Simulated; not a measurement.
Crystal: BaOsO3.

```
CELL_PARAMETERS angstrom
4.06423 0.00000 0.00000
0.00000 4.06423 0.00000
0.00000 0.00000 4.06423
ATOMIC_POSITIONS crystal
Os 0.50000 0.50000 0.50000
Ba 0.00000 0.00000 0.00000
O 0.50000 0.50000 0.00000
O 0.50000 0.00000 0.50000
O 0.00000 0.50000 0.50000
```

The cell comes from a database or a generator and needn't be the stable form of this composition.

```yaml
Program: an electronic-structure code
Task: single point
Functional: PBE
Potentials_or_basis: built-in PAW
Cutoff: "420 eV (not typed: the program's choice for these potentials)"
k_mesh: 7 × 7 × 7
Occupations: fermi-dirac, width 0.05 eV
Spin: no spin polarisation
```

On this cell: pressure -3.2 GPa; largest force zero by symmetry; band gap on the k mesh none (metal or under the smearing width).

The same run follows on a disturbed copy (atoms moved at random, drawn with an rms of 0.05 Å):

```
Os Ba O
1.0
     4.06423    0.00000    0.00000
     0.00000    4.06423    0.00000
     0.00000    0.00000    4.06423
Os Ba O
1 1 3
Cartesian
  2.0144 2.0296 2.0590
  -0.0274 0.0176 0.0054
  1.9778 2.0050 0.0015
  1.9907 -0.0311 2.0385
  0.0100 2.0026 2.0036
```

Question: What changes?

Answer: The energy (extrapolated to zero smearing) moves by +4.9 meV/atom; pressure -2.9 GPa; largest force 0.524 eV/Å; band gap on the k mesh none (metal or under the smearing width).

Forces on the atoms (eV/Å):
```
Os   0.183 -0.282 -0.402
Ba   0.011 -0.113  0.044
O    0.156  0.045  0.213
O    0.120  0.299  0.022
O   -0.470  0.051  0.123
```

Stress tensor (GPa, compression positive):
```
-2.87  0.02 -0.05
 0.02 -2.94  0.00
-0.05  0.00 -2.85
```

Timing: of two timed runs behind this (PBE single point; inputs of 5 atoms), the shorter needed 1.6 s of wall time and the longer 16 s, on 2 threads of Arm Neoverse V2. Launch command: `dft run input.yaml --threads 2 --pin off --max-ram 5120MiB --backend cpu --events-out ev --progress --plain --runs-dir out`. The hosts were shared with other jobs. The program was a development build.
